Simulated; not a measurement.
# ZnSO4, one structure, two calculations

Cell: a structure deposited in the COD, its atoms then relaxed with PBE in this cell.

Space group Pnma (No. 62); a = 8.6040, b = 6.7460, c = 4.7740 Å.

```csv
site,Wyckoff,site symmetry,x,y,z
Zn,4a,-1,0.0000,0.0000,0.0000
S,4c,.m.,0.1788,0.2500,0.4722
O9,4c,.m.,0.1283,0.2500,0.7718
O13,4c,.m.,0.3550,0.2500,0.4504
O17,8d,1,0.1250,0.0657,0.3364
```

One atom of each set is listed.

First run. The numbers come from a DFT calculation (PBE, plane waves and PAW, scalar-relativistic, 420 eV cutoff, Γ-centred 3×3×4 k-points, Fermi–Dirac smearing 0.02 eV).

| site | V_zz (10²¹ V/m²) | η |
| --- | --- | --- |
| Zn | 6.68 | 0.76 |
| S | -1.02 | 0.76 |
| O9 | 14.16 | 0.28 |
| O13 | 14.34 | 0.49 |
| O17 | 14.39 | 0.30 |

Second run. The same atoms and settings, except that the cutoff is 350 eV.

(1) Given the first result, estimate the second.

Results:

(1) 

```csv
site,V_zz,η,change of V_zz
Zn,6.65,0.77,-0.03
S,-1.01,0.75,+0.01
O9,13.97,0.28,-0.19
O13,14.13,0.50,-0.21
O17,14.19,0.30,-0.20
```

The largest change of V_zz is on O13, from 14.34 to 14.13. In per cent, |V_zz| changes by 0 on Zn, 0 on S, -1 on O (all sites that start above 0.5).

Of two timed runs behind this (inputs of 24 atoms), the shorter took 29 s of wall time and the longer 1.7 min, on one thread of Arm Neoverse V2. Launch command: `dft run input.yaml --threads 1 --pin off --max-ram 3072MiB --backend cpu --events-out ev --progress --plain --runs-dir out`. The hosts were shared, so the times are rough. The program was a development build.
